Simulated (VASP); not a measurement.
Set up this calculation in VASP 6.6.1, as the native input.

| Quantity | Value |
| --- | --- |
| Task | single point |
| Functional | PBE |
| Dispersion | D3(BJ) |
| Potentials or basis | VASP PAW PBE potentials, release 64 (Br, Zr_sv, N) |
| Cutoff | 520 eV |
| k mesh | 9 × 9 × 1 |
| Occupations | gaussian, width 0.05 eV |
| Spin | no spin polarisation |
| Dipole correction | yes |
| Further INCAR settings | ALGO = Fast; EDIFF = 1e-07; NBANDS = 60 |

The structure of ZrBrN lies in POSCAR:

```
ZrBrN
1.0
    3.6348219614      0.0000000000      0.0000000000
   -1.8174109807      3.1478481568      0.0000000000
    0.0000000000      0.0000000000     30.6356255345
Br Zr N
4 4 4
Direct
    0.0000000000      0.0000000000      0.1468878119
    0.0000000000      0.0000000000      0.3612726221
    0.3333333333      0.6666666667      0.4667054293
    0.3333333333      0.6666666667      0.6810902396
    0.6666666667      0.3333333333      0.2116649168
    0.3333333333      0.6666666667      0.2964955172
   -0.3333333333      0.3333333333      0.5314825342
    0.0000000000      0.0000000000      0.6163131347
    0.3333333333      0.6666666667      0.2257866151
    0.6666666667      0.3333333333      0.2823738189
    0.0000000000      0.0000000000      0.5456042325
   -0.3333333333      0.3333333333      0.6021914363
```

These files were run (other wordings do the same):

INCAR

```
PREC     = Accurate       # precision mode
ENCUT    = 520            # plane-wave cutoff, eV
EDIFF    = 1E-7           # SCF threshold, eV
ISMEAR   = 0              # smearing method
SIGMA    = 0.05           # smearing width, eV
LREAL    = F              # projectors in reciprocal space
LASPH    = T              # aspherical terms in the spheres
NELM     = 100            # most SCF steps
ALGO     = Fast           # electronic algorithm
ISIF     = 2              # what is computed and relaxed
LWAVE    = F              # write WAVECAR
LCHARG   = F              # write CHGCAR
LDIPOL   = T            
IDIPOL   = 3            
DIPOL    = 0.5 0.5 0.414
GGA      = PE             # functional
IVDW     = 12             # dispersion correction
NBANDS   = 60             # bands
```

KPOINTS

```
Automatic mesh
0
Gamma
  9 9 1
```

Potentials or basis: VASP PAW PBE potentials, release 64 (Br, Zr_sv, N).

The run is started by

```sh
$ cat potpaw_PBE.64/Br/POTCAR potpaw_PBE.64/Zr_sv/POTCAR potpaw_PBE.64/N/POTCAR > POTCAR
$ mpirun -np 1 vasp_std > vasp.out
```

It gave:

The largest force is 0.053 eV/Å, the band gap on the k mesh is 1.56 eV, indirect (least direct gap 2.04 eV) and the dispersion energy per atom is -0.294 eV.

It took 13 min on 1 thread of Intel(R) Xeon(R) Platinum 8559C (Emerald Rapids), on a shared host, peak memory 0.57 GiB.
